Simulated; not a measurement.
GdTiGe: C interstitial

All numbers are calculated (PBEsol, collinear spin, no spin-orbit coupling; PAW set soft_2, 420 eV, k-mesh 3×3×3), not measured.

The relaxed host crystal (no gap at this level of theory):

```
Gd Ti Ge
1.0
     4.01475    0.00000    0.00000
     0.00000    4.01475    0.00000
     0.00000    0.00000    7.69355
Gd Ti Ge
2 2 2
Direct
  0.50000 0.00000 0.65291
  0.00000 0.50000 0.34709
  0.00000 0.00000 0.00000
  0.50000 0.50000 0.00000
  0.50000 0.00000 0.23723
  0.00000 0.50000 0.76277
```

Supercell of 24 atoms, rows of the matrix [[0,2,0],[-2,0,0],[1,-1,1]] times the cell vectors; C interstitial at (0.000, 0.500, 0.062) in fractions of the cell above. Atoms are relaxed at the host's cell, from a start shaken by 0.05 Å near the defect.

Distances from the added C (Å), by shell of the perfect crystal:

| shell | perfect crystal | relaxed, charge 0 |
| --- | --- | --- |
| 4 Ti | 2.06 | 2.06 |
| 1 Gd | 2.19 | 2.47 |
| 1 Ge | 2.31 | 2.04 |
| 4 Ge | 3.14 | 3.32 |

| charge | moment of the cell (μB) | moment on C (μB) | gap of the cell on the mesh (eV) |
| --- | --- | --- | --- |
| 0 | 56.41 | 0.01 | 0.00 |

Formation energy of the neutral defect: -0.97 eV, taking atoms from and to the elements' standard states (no corrections for gases), so it belongs to those chemical potentials alone.

A negative value doesn't mean that the atoms enter by themselves: with the elements as reservoirs, compounds of them would form first.

Relaxed cell at charge 0:

```
GdTiGe C_i charge 0
1.0
     0.0000    8.0295    0.0000
    -8.0295    0.0000    0.0000
     4.0148   -4.0148    7.6936
Gd Ti Ge C
8 8 8 1
Direct
  0.3270 0.5756 0.6527
  0.8249 0.5758 0.6531
  0.3271 0.0780 0.6530
  0.8252 0.0782 0.6533
  0.4252 0.6761 0.3512
  0.9255 0.6765 0.3522
  0.4221 0.1726 0.3448
  0.9249 0.1758 0.3508
  0.5064 0.0019 0.0031
  0.9961 0.0020 0.0033
  0.5067 0.5020 0.0032
  0.9953 0.5022 0.0033
  0.2514 0.2573 0.0034
  0.7511 0.2579 0.0032
  0.2512 0.7467 0.0032
  0.7510 0.7462 0.0031
  0.1179 0.3732 0.2411
  0.6223 0.3731 0.2410
  0.1177 0.8686 0.2409
  0.6222 0.8686 0.2408
  0.6315 0.8824 0.7639
  0.1290 0.8798 0.7588
  0.6295 0.3804 0.7601
  0.1314 0.3823 0.7638
  0.2617 0.0124 0.0241
```

Caveats: Gd without a U keeps its half-filled shell, but its 4f levels lie too near the Fermi level; open f or d shells may hold a state above the lowest; small supercell, so energies and levels can be off by tenths of an eV; one random start near the defect, so other minima are possible.

Wall time of the runs, where recorded: PBEsol single point (24 atoms), 31 s; PBEsol cell relaxation (6 atoms), 57 s; PBEsol relaxation (25 atoms), 10 min. They ran on 8 threads of Arm Neoverse V2. Launch command: `dft run input.yaml --threads 8 --pin off --max-ram 14336MiB --backend cpu --events-out ev --progress --plain --runs-dir out`. This isn't a like-for-like benchmark. The machines were shared, and the program was a development build.
